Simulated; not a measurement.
**FeSi2 (Linzhiite): the effect of fixed moment**

The system is FeSi2 (Linzhiite).

```
CELL_PARAMETERS angstrom
2.68400 0.00000 0.00000
0.00000 2.68400 0.00000
0.00000 0.00000 5.12800
ATOMIC_POSITIONS crystal
Fe 0.00000 0.00000 0.00000
Si 0.50000 0.50000 0.73000
Si 0.50000 0.50000 0.27000
```

Alike in all runs:

| Property | Result |
| --- | --- |
| Program | unnamed code |
| Task | single point |
| Functional | PBEsol |
| Potentials or basis | built-in PAW |
| Cutoff | 420 eV (not typed: the program's choice for these potentials) |
| k mesh | 8 × 8 × 5 |
| Occupations | fermi-dirac, width 0.05 eV |

**Question.** One run gave: energy over the lowest run 702.5 meV/atom; pressure 23.2 GPa; largest force 1.79 eV/Å. Which fixed moment did it use?
A. 4.5
B. 2.2
C. 0
D. 3
E. 6

**Answer.** D.

```csv
fixed moment,spin,starting moments,energy over the lowest run (meV/atom),pressure (GPa),largest force (eV/Å)
0,"collinear spin, program default start",-,0.0,-1.5,0.23
0.8,"collinear spin, ferromagnetic start","[0.8, 0.0, 0.0] μB",64.1,1.0,0.15
1.5,"collinear spin, ferromagnetic start","[1.5, 0.0, 0.0] μB",165.7,5.3,0.39
2.2,"collinear spin, ferromagnetic start","[2.2, 0.0, 0.0] μB",360.9,12.9,0.95
3,"collinear spin, ferromagnetic start","[3.0, 0.0, 0.0] μB",702.5,23.2,1.79
3.8,"collinear spin, ferromagnetic start","[3.8, 0.0, 0.0] μB",1132.5,33.1,2.37
4.5,"collinear spin, ferromagnetic start","[4.5, 0.0, 0.0] μB",1579.6,42.3,2.84
6,"collinear spin, ferromagnetic start","[6.0, 0.0, 0.0] μB",2750.3,59.4,2.90
```

Caveats: the total moment is fixed, so each spin has its own Fermi level; the PAW data sets come from PBE, with cores solved anew for the run's functional, which leaves a small shift of forces and pressure; the thresholds are loose for stress; forces of over 1 eV/Å show positions far from the minimum, so gaps and moduli don't describe the material at rest (some runs); the pressure on the cell as given is tens of GPa (some runs).

Time and hardware: 8 timed runs behind this (PBEsol single point; inputs of 3 atoms) took 2.1 to 5.8 s of wall time each (median 4.6 s), on 2 threads of AMD EPYC 7R43 (Zen 3). Launch command: `dft run input.yaml --threads 2 --pin off --max-ram 5632MiB --backend cpu --events-out ev --progress --plain --runs-dir out`. The hosts were shared with other jobs. The program was a development build.
